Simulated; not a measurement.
The system is InBi.

```
CELL_PARAMETERS angstrom
4.95890 0.00000 0.00000
0.00000 4.95890 0.00000
0.00000 0.00000 4.83960
ATOMIC_POSITIONS crystal
Bi 0.50000 0.00000 0.60820
Bi 0.00000 0.50000 0.39180
In 0.50000 0.50000 0.00000
In 0.00000 0.00000 0.00000
```

Base run:

```yaml
Program: an electronic-structure code
Functional: RPBE
Potentials_or_basis: built-in PAW
Cutoff: "420 eV (not typed: the program's choice for these potentials)"
k_mesh: 6 × 6 × 6
Occupations: fermi-dirac, width 0.05 eV
Spin: no spin polarisation
```

Its results: band gap on the k mesh none (metal or under the smearing width); pressure 3.5 GPa; largest force 0.188 eV/Å.

Question: After a change of settings the same cell gave: band gap on the k mesh none (metal or under the smearing width); pressure -0.8 GPa; largest force 0.024 eV/Å. Which change was it?
A. functional from RPBE to PBE
B. functional from RPBE to PBE; k mesh from 6 × 6 × 6 to 4 × 4 × 4
C. functional from RPBE to PBEsol
D. functional from RPBE to r2SCAN; cutoff from 420 eV (not typed: the program's choice for these potentials) to 500 eV (not typed: the program's choice for these potentials)

Answer: C.

PBEsol binds more tightly than RPBE, so the same cell stands under less pressure.

Caveats: spin-orbit coupling is left out, which moves the levels of the heavy elements; the PAW data sets come from PBE, with cores solved anew for the run's functional, which leaves a small shift of forces and pressure.

Wall-clock times with 4 atoms in the input: PBE single point (2 runs), 1.3 to 1.8 s each; PBEsol band structure, 6.2 s; RPBE band structure, 6.9 s; PBE band structure, 8.1 s; r2SCAN band structure, 14 s. They ran on 2 threads of Intel Xeon Platinum 8581C (Emerald Rapids). This isn't a like-for-like benchmark. The hosts were shared, so the times are rough. The program was a development build.
